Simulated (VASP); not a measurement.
Wanted: the native input for a VASP 6.6.1 run.

```
Task                   : single point
Functional             : r2SCAN
Potentials or basis    : VASP PAW PBE potentials, release 64 (Li_sv, Se)
Cutoff                 : 520 eV
k mesh                 : 8 × 8 × 8
Occupations            : gaussian, width 0.05 eV
Spin                   : no spin polarisation
Dipole correction      : no
Further INCAR settings : ALGO = Normal; EDIFF = 1e-06; NBANDS = 13
```

Li2Se:

```
Li Se
1.0
     0.00000    3.00250    3.00250
     3.00250    0.00000    3.00250
     3.00250    3.00250    0.00000
Li Se
2 1
Direct
  0.23558 0.23558 0.23558
  0.73558 0.73558 0.73558
  0.00000 0.00000 0.00000
```

The cell isn't the ideal one: all Li atoms moved +0.150 Å, as atom 1 towards its neighbour atom 3 (Se) at 2.600 Å.

The input as run:

POSCAR

```
Li2Se
1.0
    0.0000000000      3.0025000000      3.0025000000
    3.0025000000      0.0000000000      3.0025000000
    3.0025000000      3.0025000000      0.0000000000
Li Se
2 1
Direct
    0.2355782614      0.2355782614      0.2355782614
    0.7355782614      0.7355782614      0.7355782614
    0.0000000000      0.0000000000      0.0000000000
```

INCAR.step1

```
SYSTEM = Li2Se
PREC = Accurate
ENCUT = 520
ISMEAR = 0
SIGMA = 0.05
LREAL = .False.
LASPH = .True.
NELM = 100
NBANDS = 13
GGA = PE
ALGO = Normal
EDIFF = 1E-4
LWAVE = .True.
LCHARG = .False.
```

INCAR.step2

```
SYSTEM = Li2Se
PREC = Accurate
ENCUT = 520
EDIFF = 1E-6
ISMEAR = 0
SIGMA = 0.05
LREAL = .False.
LASPH = .True.
NELM = 100
ALGO = Normal
ISIF = 2
LWAVE = .False.
LCHARG = .True.
METAGGA = R2SCAN
LMIXTAU = .True.
LELF = .True.
LVHAR = .True.
NBANDS = 13
ISTART = 1
```

KPOINTS

```
regular mesh
0
Gamma
  8 8 8
  0 0 0
```

Potentials or basis: VASP PAW PBE potentials, release 64 (Li_sv, Se).

Command:

```sh
$ cat potpaw_PBE.64/Li_sv/POTCAR potpaw_PBE.64/Se/POTCAR > POTCAR
$ cp INCAR.step1 INCAR
$ mpirun -np 1 vasp_std > vasp.out
$ cp INCAR.step2 INCAR
$ mpirun -np 1 vasp_std > vasp.out
```

Results of the run:

* Largest force: 0.566 eV/Å
* Band gap on the k mesh: 3.47 eV, indirect (least direct gap 4.14 eV)

Caveat: the PAW data sets were made with another functional, which shifts forces and pressure a little.

Run time: 110 s on 1 thread of Intel(R) Xeon(R) Platinum 8488C (Sapphire Rapids), with other jobs on the host, peak memory 0.2 GiB.
